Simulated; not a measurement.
# Te2Rh: a trial structure relaxed, part 2 of 2

Where does Te2Rh go from the start given, structure reported for this formula (P-3m1, No. 164)?

DFT PBE, scalar-relativistic, plane waves, PAW.

## 4. Changed: hubbard.sites [{species: Rh, l: d, u_eff: 5.0}], hubbard.double_counting amf

The COD entry's cell or inner coordinates are ideal or old and differ from later refinements, so a difference from it is no clean test against experiment.

Input file input.yaml:

```yaml
crystal:
  lattice:
    - [3.9638273108, 0.0, 0.0]
    - [-1.9819136554, 3.4327751473, 0.0]
    - [0.0, 0.0, 5.5014404876]
  atoms:
    - { symbol: Te, position: [0.3333333333, 0.6666666667, 0.2492777094] }
    - { symbol: Te, position: [0.6666666667, 0.3333333333, 0.7507222906] }
    - { symbol: Rh, position: [0.0, 0.0, 0.0] }
basis:
  ecutwfc: 420
kpoints:
  mp_grid: { grid: [12, 12, 10] }
hamiltonian:
  xc: pbe
  hubbard: { sites: [{ species: Rh, l: d, u_eff: 5.0 }], double_counting: amf }
scf:
  occupations: { method: gaussian, width: 0.1 }
output:
  forces: true
  eigenvalues: true
  stress: true
```

Command:

```bash
dft run input.yaml --threads 1 --pin off --max-ram 2560MiB --backend cpu --events-out ev --progress --plain --runs-dir out
```

Output, cut to the lines that bear on the results:

```text
Warning: RAYON_NUM_THREADS=1 ignored (pool sized by the plan → 1); use --threads N
Te: projections on atomic orbitals take those of the free atom [Kr] 4d10 5s2 5p4, of charge +0.00 (hamiltonian.pseudopotentials.projection_atoms); the dataset's partial waves leave at most 7.8e-6 of an orbital's norm unspanned inside its sphere
Rh: projections on atomic orbitals take those of the free atom [Ar 3d10] 4s2 4p6 4d8 5s1, of charge +0.00 (hamiltonian.pseudopotentials.projection_atoms); the dataset's partial waves leave at most 8.9e-6 of an orbital's norm unspanned inside its sphere
[...]
Pseudopotentials: kind: paw
Pseudopotential: Te, paw, valence charge 16, recommended cutoff 420 eV (normal), Te.paw
Pseudopotential: Rh, paw, valence charge 17, recommended cutoff 420 eV (normal), Rh.paw
Functional definition: PBE
[...]
Crystal: 3 atoms, lattice volume = 74.858 Å³
[...]
SCF iter  10: F=-20364.522559 eV  HF=-20364.522559 eV  |F-HF|=1.06e-8  |Δ(HF+E_count)|=   1.37e-7  Δρ=6.87e-6  dr2=6.88e-8  ethr=2.04e-10  ⟨swp⟩=11.0  Hψ=22039  notcnv=0
[...]
SCF converged after 10 iterations
Free energy (F): -20364.522559 eV
[...]
E sigma→0 (E₀):  -20364.518477 eV
Entropy (-TS):   -0.008164 eV (-2.721 meV/atom)
Fermi energy:    11.985115 eV
[...]
DFT+U double counting: amf (around mean field; hamiltonian.hubbard.double_counting)
--- Forces (eV/Å), atoms counted from 1 ---
  atom   1  Te     0.00000000    -0.00000000     0.16044982
  atom   2  Te    -0.00000000     0.00000000    -0.16044982
  atom   3  Rh     0.00000000     0.00000000     0.00000000
[...]
--- Stress (GPa, compression-positive) ---
        1.674923       0.000000       0.000000
        0.000000       1.674923       0.000000
        0.000000      -0.000000       1.646088
  P = ⅓ Tr σ = 1.6653 GPa (16.653 kbar)
--- Band table (eV; the first three rows and the last of 162) ---
[...]
Occupation matrices written to <dir>
```

Run time: 21 s. Hardware: 1 thread of Arm Neoverse V2, shared host; peak memory 0.73 GiB.

```csv
run,ending,energy change,pressure (GPa),gap (eV),force (eV/Å),cycles,time
step 3,converged,0,0.0,0.00,0.00,-,1.8 min
variant,converged,-190.5 meV/atom (U changed: no physical gain or loss),1.7,0.00,0.16,10,21 s
```

Changing the Hubbard U moves the energy by -190.5 meV/atom, and the pressure goes from 0.0 to 1.7 GPa and the largest force goes from 0.00 to 0.16 eV/Å. The U term adds an energy of its own, so the shift says nothing about which run is better.

## 5. Results

The summary covers parts 1 to 2. Changes of volume or cell count from the first structure of part 1.

Formation energies count from the elements, computed with the same settings in runs not shown here.

| quantity | value |
| --- | --- |
| cell | a = 3.964 Å, b = 3.964 Å, c = 5.501 Å, α = 90.00°, β = 90.00°, γ = 120.00° |
| space group | P-3m1 (No. 164) |
| volume | 24.95 Å³/atom |
| gap on the mesh | none (metal) |
| formation energy from the elements | -0.380 eV/atom |

The space group stayed P-3m1, and from the first guess the volume went from 24.00 to 24.95 Å³/atom. With -0.38 eV/atom it lies under the elements, which doesn't yet make it stable against other compounds of them. The runs treat Te without spin-orbit coupling.
